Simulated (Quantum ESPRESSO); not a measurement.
Ag2O under changes of volume

One of the cells (14.889 Å³/atom); the others are scaled copies at fixed shape and fractional positions:

```
Ag O
1.0
     3.21547    0.00000    0.00000
    -1.60773    2.78468    0.00000
     0.00000    0.00000    4.98855
Ag O
2 1
Direct
  0.33333 0.66667 0.71262
  0.66667 0.33333 0.28738
  0.00000 0.00000 0.00000
```

The cell comes from a database or a generator and needn't be the stable form of this composition.

| Quantity | Value |
| --- | --- |
| Program | Quantum ESPRESSO 7.5 |
| Functional | PBE |
| Potentials or basis | SSSP 1.3 efficiency PBE |
| Cutoff | 816 eV |
| Density cutoff | 5987 eV |
| k mesh | 10 × 10 × 6 |
| Occupations | fermi-dirac, width 0.05 eV |
| Spin | no spin polarisation |

| volume (Å³/atom) | energy over the lowest point (meV/atom) | pressure (GPa) | largest force (eV/Å) |
| --- | --- | --- | --- |
| 13.996 | 12.83 | 6.0 | 0.226 |
| 14.294 | 4.03 | 3.3 | 0.155 |
| 14.591 | 0.00 | 0.9 | 0.087 |
| 14.889 | 0.18 | -1.2 | 0.024 |
| 15.187 | 4.05 | -3.1 | 0.036 |
| 15.485 | ? | ? | ? |
| 15.783 | 21.09 | -6.1 | 0.147 |

Problem. What does the run at 15.485 Å³/atom give?

Solution. Energy over the lowest point 11.15 meV/atom; pressure -4.7 GPa; largest force 0.094 eV/Å.

Worked out: A Birch-Murnaghan fit of order 3 (a polynomial in V^(-2/3)) to the other rows has its minimum at 14.73 Å³/atom with B0 = V·E''(V) = 105 GPa and B' = 5.5 at fixed shape and positions, which overstates the stiffness. It gives 11.15 meV/atom at 15.485 Å³/atom, against the run's 11.15, and -dE/dV = -4.6 GPa, against -4.7.

Energies are extrapolated to zero smearing.

Time and hardware: 7 timed runs behind this (PBE single point; inputs of 3 atoms) needed 27 to 30 s of wall time each (median 27 s), on 2 MPI ranks of Intel Xeon Platinum 8375C (Ice Lake). Launch command: `OMP_NUM_THREADS=1 mpirun -n 2 pw.x -nk 2 -in pw.in > pw.out`. The hosts were shared, so the times are rough.
